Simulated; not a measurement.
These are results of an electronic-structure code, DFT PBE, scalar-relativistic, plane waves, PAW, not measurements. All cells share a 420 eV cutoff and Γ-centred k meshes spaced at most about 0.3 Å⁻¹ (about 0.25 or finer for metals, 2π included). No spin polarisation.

All energies are static (0 K, no zero-point motion).

Question: Order these relaxed structures of Mo2C by energy, lowest first, with the energy over the lowest of them.
1.

```xyz
6
Lattice="5.4701 -1.5112 0.0000 5.4701 1.5112 0.0000 -0.7708 0.0000 4.5234" Properties=species:S:1:pos:R:3 pbc="T T T"
Mo    1.0750    0.0000    1.5090
Mo    3.9392    0.0000    1.0646
Mo    5.3551    0.0000    3.6201
Mo    8.2018    0.0000    3.1587
C     1.4871    0.0000    4.1200
C    10.4496    0.0000    0.0979
```

2.

```xyz
3
Lattice="-1.3744 1.3744 4.8066 1.3744 -1.3744 4.8066 1.3744 1.3744 -4.8066" Properties=species:S:1:pos:R:3 pbc="T T T"
Mo    0.0000    0.0000    6.0707
Mo    0.0000    0.0000    3.5425
C     0.0000    0.0000    0.0000
```

Answer: 1 (0 meV/atom), 2 (409 meV/atom). Forms: cell 1 Cm; cell 2 I4/mmm. Counting C atoms around Mo (those within 1.25 times the shortest such distance or 1.15 times the sum of covalent radii; a plus sign parts nearer from farther groups; a slash parts the counts of unlike sites): cell 1 has Mo 2+1/3/4; cell 2 has Mo 4. Origin: cell 1 and cell 2, each invented, then shaken at random and relaxed again. The lowest form computed isn't among them: it has space group Pbcn (No. 60), 12.5 Å³/atom, is reached from a Materials Project cell and lies 149 meV/atom below the best shown.

Cells relaxed within their symmetry can be saddle points. Some structure types and database cells were kept out of the candidates from the start, so a known form may be missing.
